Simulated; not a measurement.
SiC (Moissanite 3C):

```xyz
2
Lattice="0.0000 2.1790 2.1790 2.1790 0.0000 2.1790 2.1790 2.1790 0.0000" Properties=species:S:1:pos:R:3 pbc="T T T"
Si    0.0000    0.0000    0.0000
C     3.2685    3.2685    3.2685
```

Base run:

| Property | Result |
| --- | --- |
| Program | unnamed code |
| Functional | HSE06 |
| Potentials or basis | built-in PAW |
| Cutoff | 420 eV |
| Density cutoff | 1680 eV |
| k mesh | 6 × 6 × 6 |
| Occupations | fermi-dirac, width 0.05 eV |
| Spin | no spin polarisation |

Its results: band gap on the k mesh 2.23 eV, indirect (least direct gap 5.72 eV).

**Question.** The run is repeated on the same cell with these changes: functional from HSE06 to HSE03. What comes out?

**Answer.** Band gap on the k mesh 2.03 eV, indirect (least direct gap 5.50 eV).

Not every run made on this cell is shown here.

Wall-clock times with 2 atoms in the input: HSE03 band structure, 50 s on 2 threads of AMD EPYC 7B13 (Zen 3); HSE06 band structure, 57 s on 2 threads of Arm Neoverse V1. This isn't a like-for-like benchmark. The hosts were shared, and the program was a development build.
